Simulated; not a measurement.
# Cu3Sn: the cost of one run

Program: an electronic-structure code. Level of theory: DFT PBE, scalar-relativistic, plane waves, PAW. These are calculated values, not measurements.

13 further runs of the same task are left out: 13 set aside as unsound or not needed.

### 1 The starting structure

Symmetry: Fm-3m, No. 225, cubic system. The conventional cell has a = 6.165 Å, b = 6.165 Å, c = 6.165 Å, α = 90.00°, β = 90.00°, γ = 90.00°. Cu (site symmetry m-3m) is surrounded by 8 Cu at 2.67 Å. Cu (site symmetry -43m) is surrounded by 4 Cu at 2.67 Å and 4 Sn at 2.67 Å. Sn (site symmetry m-3m) is surrounded by 8 Cu at 2.67 Å.

Coordinates:

```cif
data_structure
_symmetry_space_group_name_H-M 'Fm-3m'
_symmetry_Int_Tables_number 225
_cell_length_a 6.1651
_cell_length_b 6.1651
_cell_length_c 6.1651
_cell_angle_alpha 90.000
_cell_angle_beta 90.000
_cell_angle_gamma 90.000
_cell_volume 234.33
loop_
_atom_site_label
_atom_site_type_symbol
_atom_site_symmetry_multiplicity
_atom_site_Wyckoff_symbol
_atom_site_fract_x
_atom_site_fract_y
_atom_site_fract_z
_atom_site_occupancy
Cu1 Cu 4 b 0.50000 0.00000 0.00000 1
Cu2 Cu 8 c 0.25000 0.25000 0.75000 1
Sn1 Sn 4 a 0.00000 0.00000 0.00000 1
```

It goes back to an entry of the Materials Project, which need not be the stable form.

This cell was relaxed beforehand with the same method: volume 14.65 Å³/atom, gap on the mesh none (metal).

### 2 The scan

The energy is mapped over volume and the cell's shape.

- volume per atom: 7 values from 12.30 to 16.99 Å³
- c/a of the conventional cell: 7 values from 0.923 to 1.083

Nothing else is relaxed (symmetry fixes all fractional coordinates). Energies count from the relaxed crystal. Points are written as (first, second).

### 3 Point (12.30 Å³, 1.000)

Input file input.yaml:

```yaml
crystal:
  lattice:
    - [0.0, 2.9084966826, 2.9084966826]
    - [2.9084966826, 0.0, 2.9084966826]
    - [2.9084966826, 2.9084966826, 0.0]
  atoms:
    - { symbol: Cu, position: [0.5, 0.5, 0.5] }
    - { symbol: Cu, position: [0.75, 0.75, 0.75] }
    - { symbol: Cu, position: [0.25, 0.25, 0.25] }
    - { symbol: Sn, position: [0.0, 0.0, 0.0] }
basis:
  ecutwfc: 520.0
kpoints:
  mp_grid: { grid: [12, 12, 12] }
hamiltonian:
  xc: pbe
scf:
  occupations: { method: gaussian, width: 0.15 }
output:
  forces: true
  stress: true
  eigenvalues: true
  write_density: true
  write_potential: true
  elf: true
  volumetric_format: npy
```

Started as:

```
dft run input.yaml --threads 2 --pin off --max-ram 4096MiB --backend cpu --events-out ev --progress --plain --runs-dir out
```

**Question.** How long does this run take on 2 threads of Arm Neoverse V2, shared host, and how much memory does it need?

About 6.4 s, with a peak of 0.45 GiB.
